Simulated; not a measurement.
Cr (P63/mmc), the program, DFT, PBE, PAW with the program's default frozen-core files, scalar-relativistic.

Command: `dft run input.yaml --threads 2 --pin off --max-ram 5120MiB --backend cpu --events-out ev --progress --plain --runs-dir out`

```yaml
crystal:
  lattice:
    - [2.714, 0.0, 0.0]
    - [-1.357, 2.3503929459, 0.0]
    - [0.0, 0.0, 4.41]
  atoms:
    - { symbol: Cr, position: [0.3333333333, 0.6666666667, 0.25], spin: 0.9, spin_axis: [0.0, 0.0, 1.0] }
    - { symbol: Cr, position: [0.6666666667, 0.3333333333, 0.75], spin: 0.9, spin_axis: [0.0, 0.0, 1.0] }
magnetization:
  noncollinear: true
  spin_spiral: { q: [0.2666666667, 0.2666666667, 0.0] }
kpoints:
  mp_grid: { grid: [15, 15, 6] }
scf:
  occupations: { method: fermi_dirac, width: 0.03 }
  max_iter: 100
  lower_state_search: "off"
hamiltonian:
  xc: pbe
  pseudopotentials: { kind: paw }
output:
  eigenvalues: false
```

Output:

```
Error: inconsistent input (magnetization.spin_spiral, crystal.atoms[].spin_axis): no atom starts with a moment across z, which is what a spiral turns (a moment without a spin_axis starts along z); type a spin_axis across z, or at a slant to it for a cone
```

Q: What is wrong with this input?

A: Moments along the rotation axis don't turn, so there is no spiral.

The run behind this (2 atoms in its input) lasted 0.03 s of wall time on 2 threads of Arm Neoverse V1, with a peak memory of 0.051 GiB. The host was shared, and the program was a development build.
